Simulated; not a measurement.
**Property card for CrSBr**

All numbers below come from DFT PBEsol, scalar-relativistic, plane waves, PAW.

Cutoff 420 eV; k points 10×8×4 on the computed 6-atom cell (Γ-centred); Gaussian smearing, width 0.01 eV; collinear spin from starting moments 2.91 2.91 0 0 0 0 μB.

The structure is relaxed at this level of theory with its symmetry kept. Whether it is the stable form of this composition wasn't checked.

```cif
data_structure
_symmetry_space_group_name_H-M 'Pmmn:1'
_symmetry_Int_Tables_number 59
_cell_length_a 3.4868
_cell_length_b 4.6613
_cell_length_c 8.3720
_cell_angle_alpha 90.000
_cell_angle_beta 90.000
_cell_angle_gamma 90.000
_cell_volume 136.07
loop_
_atom_site_label
_atom_site_type_symbol
_atom_site_symmetry_multiplicity
_atom_site_Wyckoff_symbol
_atom_site_fract_x
_atom_site_fract_y
_atom_site_fract_z
_atom_site_occupancy
Cr1 Cr 2 b 0.50000 0.00000 0.87842 1
S1 S 2 a 0.50000 0.50000 0.93256 1
Br1 Br 2 a 0.00000 0.00000 0.66651 1
```

(1) Formation energy from the elements' standard states (Br, Hg as crystals; uncorrected)?

(2) Kohn–Sham band gap?

(3) Löwdin character of the top 1 eV of the valence band?

(4) Löwdin character of the lowest 1 eV of the conduction band?

(5) Electron masses at the edge by Cartesian direction of the standard setting (m_e; degenerate bands sorted by energy; no spin-orbit coupling)?

(6) Hole masses at the edge by Cartesian direction of the standard setting (m_e; degenerate bands sorted by energy; no spin-orbit coupling)?

(7) Bader charges (e)?

(8) Total moment?

(9) Site moments (μB; atoms counted from 1 over the whole cell)?

Each cell of CrSBr holds layers, and where no dispersion correction was added their binding is poorly described.

Only this magnetic start was tried.

Results:

(1) -0.737 eV/atom.

(2) 0.30 eV, direct at Z.

(3) Cr 3d 66 %, Br 4p 19 %, S 3p 12 %.

(4) Cr 3d 75 %, S 3p 11 % (semilocal functionals without a Hubbard U place empty 3d levels too low).

(5) x: 2.7; y: 0.15; z: 4.0.

(6) x: 2.3; y: 0.17; z: 1.8.

(7) Cr (2 in the cell) 1.26, S (2 in the cell) -0.80, Br (2 in the cell) -0.47.

(8) 6.00 μB per cell.

(9) Cr (atom 1) 2.65, Cr (atom 2) 2.65, S (atom 3) -0.08, S (atom 4) -0.08.

Cost: 8 runs of about 28 core-minutes in all, on Arm Neoverse V2 (shared hosts).